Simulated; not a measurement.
Crystal: TeO2.

```
CELL_PARAMETERS angstrom
4.79600 0.00000 0.00000
0.00000 4.79600 0.00000
0.00000 0.00000 7.62600
ATOMIC_POSITIONS crystal
Te 0.52000 0.48000 0.75000
Te 0.98000 0.98000 0.50000
Te 0.48000 0.52000 0.25000
Te 0.02000 0.02000 0.00000
O 0.26800 0.14200 0.81800
O 0.35800 0.76800 0.06800
O 0.73200 0.85800 0.31800
O 0.64200 0.23200 0.56800
O 0.76800 0.35800 0.93200
O 0.85800 0.73200 0.68200
O 0.23200 0.64200 0.43200
O 0.14200 0.26800 0.18200
```

A run of the program on this cell left the log below. Logs are shortened: lines on timing, memory, paths and dates and some standing lists are left out, and cuts for length are marked.

```text
Warning: RAYON_NUM_THREADS=8 ignored (pool sized by the plan → 8); use --threads N
LAPW: plane waves up to 10.751 Å⁻¹, error target 2.0e-3 eV per atom; small_component_spin mean_spin; O in spheres of 0.839 Å, 8 of its electrons in bands, Dirac shells []; Te in spheres of 1.081 Å, 34 of its electrons in bands, Dirac shells [] (how accurate: hamiltonian.pseudopotentials.lapw.basis_error, Limitations)
[... 72 lines left out ...]
  k-point 2: bands = ["-545.4858", "-545.4858", "-545.4858", "-545.4858", "-545.4818", "-545.4818", "-545.4818", "-545.4818", "-545.4458", "-545.4458", "-545.4458", "-545.4458", "-545.4273", "-545.4273", "-545.4273", "-545.4273", "-545.4196", "-545.4196", "-545.4196", "-545.4196", "-493.1895", "-493.1895", "-493.1895", "-493.1895", "-493.1895", "-493.1895", "-493.1895", "-493.1895", "-150.0325", "-150.0325", "-150.0325", "-150.0325", "-100.1947", "-100.1947", "-100.1947", "-100.1947", "-100.1709", "-100.1709", "-100.1709", "-100.1709", "-100.0586", "-100.0586", "-100.0586", "-100.0586", "-27.6930", "-27.6930", "-27.6789", "-27.6789", "-27.6454", "-27.6454", "-27.6448", "-27.6448", "-27.6122", "-27.6122", "-27.6120", "-27.6120", "-27.5502", "-27.5502", "-27.5470", "-27.5470", "-27.5176", "-27.5176", "-27.5104", "-27.5104", "-9.8023", "-9.8023", "-8.0661", "-8.0661", "-7.6008", "-7.6008", "-7.2304", "-7.2304", "-2.0767", "-2.0767", "1.4619", "1.4619", "3.3105", "3.3105", "4.5223", "4.5223", "5.7259", "5.7259", "5.7972", "5.7972", "6.0663", "6.0663", "6.5309", "6.5309", "7.0598", "7.0598", "7.3797", "7.3797", "8.0015", "8.0015", "8.7822", "8.7822", "9.1426", "9.1426", "9.2447", "9.2447", "13.3233", "13.3233", "14.0809", "14.0809", "14.3443", "14.3443", "15.7950", "15.7950", "15.8406", "15.8406", "17.6358", "17.6358", "19.6281", "19.6281", "19.7257", "19.7257", "20.5641", "20.5641", "20.9090", "20.9090"]
  k-point 29: bands = ["-545.4858", "-545.4858", "-545.4858", "-545.4858", "-545.4818", "-545.4818", "-545.4818", "-545.4818", "-545.4458", "-545.4458", "-545.4458", "-545.4458", "-545.4273", "-545.4273", "-545.4273", "-545.4273", "-545.4196", "-545.4196", "-545.4196", "-545.4196", "-493.1895", "-493.1895", "-493.1895", "-493.1895", "-493.1895", "-493.1895", "-493.1895", "-493.1895", "-150.0325", "-150.0325", "-150.0325", "-150.0325", "-100.1947", "-100.1947", "-100.1947", "-100.1947", "-100.1709", "-100.1709", "-100.1709", "-100.1709", "-100.0586", "-100.0586", "-100.0586", "-100.0586", "-27.6859", "-27.6859", "-27.6859", "-27.6859", "-27.6452", "-27.6452", "-27.6452", "-27.6452", "-27.6121", "-27.6121", "-27.6121", "-27.6121", "-27.5483", "-27.5483", "-27.5483", "-27.5483", "-27.5142", "-27.5142", "-27.5142", "-27.5142", "-8.9397", "-8.9397", "-8.9397", "-8.9397", "-7.5341", "-7.5341", "-7.5341", "-7.5341", "-0.6187", "-0.6187", "-0.6187", "-0.6187", "3.9831", "3.9831", "3.9831", "3.9831", "5.0699", "5.0699", "5.0699", "5.0699", "7.2100", "7.2100", "7.2100", "7.2100", "8.0118", "8.0118", "8.0118", "8.0118", "8.4014", "8.4014", "8.4014", "8.4014", "9.0122", "9.0122", "9.0122", "9.0122", "13.4786", "13.4786", "13.4786", "13.4786", "15.1232", "15.1232", "15.1232", "15.1232", "16.7841", "16.7841", "16.7841", "16.7841", "20.1519", "20.1519", "20.1519", "20.1519", "21.1955", "21.1955", "21.1955", "21.1955"]
```

**Question.** Write the input and the command behind it.

**Answer.** Band structure with PBEsol, no spin polarisation. The files as run (others can give the same):

input.yaml
```yaml
crystal:
  lattice:
    - [4.796, 0.0, 0.0]
    - [0.0, 4.796, 0.0]
    - [0.0, 0.0, 7.626]
  atoms:
    - { symbol: Te, position: [0.52, 0.48, 0.75] }
    - { symbol: Te, position: [0.98, 0.98, 0.5] }
    - { symbol: Te, position: [0.48, 0.52, 0.25] }
    - { symbol: Te, position: [0.02, 0.02, 0.0] }
    - { symbol: O, position: [0.268, 0.142, 0.818] }
    - { symbol: O, position: [0.358, 0.768, 0.068] }
    - { symbol: O, position: [0.732, 0.858, 0.318] }
    - { symbol: O, position: [0.642, 0.232, 0.568] }
    - { symbol: O, position: [0.768, 0.358, 0.932] }
    - { symbol: O, position: [0.858, 0.732, 0.682] }
    - { symbol: O, position: [0.232, 0.642, 0.432] }
    - { symbol: O, position: [0.142, 0.268, 0.182] }
kpoints:
  mp_grid: { grid: [6, 6, 4] }
  band_path:
    path:
      - [0.0, 0.0, 0.0]
      - [0.0, 0.5, 0.0]
      - [0.5, 0.5, 0.0]
      - [0.0, 0.0, 0.0]
      - [0.0, 0.0, 0.5]
      - [0.0, 0.5, 0.5]
      - [0.5, 0.5, 0.5]
      - [0.0, 0.0, 0.5]
    npoints: 10
scf:
  occupations: { method: fermi_dirac, width: 0.05 }
hamiltonian:
  xc: pbesol
  pseudopotentials: { kind: all_electron, lapw: { basis_error: 0.002 } }
output:
  forces: true
  stress: true
  eigenvalues: true
```

Potentials or basis: all-electron LAPW, scalar-relativistic.
Command:
```bash
$ dft run input.yaml --threads 8 --pin off --max-ram 24576MiB --backend cpu --events-out ev --progress --plain --runs-dir out
```

Caveat: spin-orbit coupling is left out, which moves the levels of the heavy elements; the mesh misses the band edges, which the band path finds closer together.

Run time: the PBEsol band structure behind this (12 atoms in its input) needed 1.7 min (wall time) on 8 threads of Intel Xeon Platinum 8488C (Sapphire Rapids), with a peak memory of 2.9 GiB. The host was shared with other jobs. The program was a development build.
